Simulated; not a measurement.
LaP:

```xyz
2
Lattice="0.0000 3.0125 3.0125 3.0125 0.0000 3.0125 3.0125 3.0125 0.0000" Properties=species:S:1:pos:R:3 pbc="T T T"
La    0.0000    0.0000    0.0000
P     3.0125    3.0125    3.0125
```

Base run:

* Program: an electronic-structure code
* Functional: LDA
* Potentials or basis: built-in PAW
* Cutoff: 420 eV (not typed: the program's choice for these potentials)
* k mesh: 8 × 8 × 8
* Occupations: fermi-dirac, width 0.05 eV
* Spin: no spin polarisation

Its results: band gap on the k mesh none (metal or under the smearing width); pressure -3.2 GPa.

Question: After a change of settings the same cell gave: band gap on the k mesh none (metal or under the smearing width); pressure -1.7 GPa. Which change was it?
A. functional from LDA to PBEsol
B. functional from LDA to PBE
C. functional from LDA to BLYP
D. functional from LDA to RPBE

Answer: A.

PBEsol binds less tightly than LDA, so the same cell stands under more pressure.

Caveats: spin-orbit coupling is left out, which moves the levels of the heavy elements; the PAW data sets come from PBE, with cores solved anew for the run's functional, which leaves a small shift of forces and pressure.

Time and hardware: 6 timed runs behind this (inputs of 2 atoms) took 1.4 to 2 s of wall time each (median 1.5 s), on 2 threads of Arm Neoverse V2. Of these: PBE band structure, 1.4 s; RPBE band structure, 1.5 s; BLYP band structure, 1.5 s; PBEsol band structure, 2 s. Each time covers all that its run computed. The hosts were shared, and the program was a development build.
